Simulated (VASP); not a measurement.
The system is LiSi.

```xyz
4
Lattice="0.0000 3.1106 3.1106 3.1106 0.0000 3.1106 3.1106 3.1106 0.0000" Properties=species:S:1:pos:R:3 pbc="T T T"
Si    3.1106    3.1106    3.1106
Si    4.6659    4.6659    4.6659
Li    1.5553    1.5553    1.5553
Li    0.0000    0.0000    0.0000
```

The cell comes from a database or a generator and needn't be the stable form of this composition.

* Program: VASP 6.6.1
* Task: relaxation of cell and atoms
* Functional: LAK
* Potentials or basis: VASP PAW PBE potentials, release 64 (Si, Li_sv)
* Cutoff: 600 eV
* k mesh: 7 × 7 × 7
* Occupations: gaussian, width 0.05 eV
* Spin: no spin polarisation

At the start: pressure -2.7 GPa; volume 15.05 Å³/atom.

**Question.** How do energy, volume and symmetry change on relaxing?

**Answer.** Over 4 steps the energy falls by 9.5 meV/atom and the volume is 13.95 Å³/atom (-7.3 %); space group Fd-3m (No. 227, to 0.05 Å).

The path:
```tsv
step	energy change (eV)	largest force (eV/Å)	pressure (GPa)	volume (Å³)
1	0.0000	0.0000	-2.72	60.20
2	-0.0264	0.0000	-1.59	58.00
3	-0.0358	0.0000	0.42	55.24
4	-0.0382	0.0000	-0.10	55.78
```

Final structure:
```
CELL_PARAMETERS angstrom
0.00000 3.03264 3.03264
3.03264 0.00000 3.03264
3.03264 3.03264 0.00000
ATOMIC_POSITIONS crystal
Si 0.50000 0.50000 0.50000
Si 0.75000 0.75000 0.75000
Li 0.25000 0.25000 0.25000
Li 0.00000 0.00000 0.00000
```

Caveat: the cutoff is under 1.25 times the usual one of these potentials, so pressure, stress and relaxed cells hold a basis-set (Pulay) error; the PAW data sets were made with another functional, which shifts forces and pressure a little.

The LAK cell relaxation behind this (4 atoms in its input) took 4.7 min of wall time on one MPI rank of Intel Xeon 6975P-C (Granite Rapids). Launch command: `mpirun -np 1 vasp_std > vasp.out`. The host was shared with other jobs.
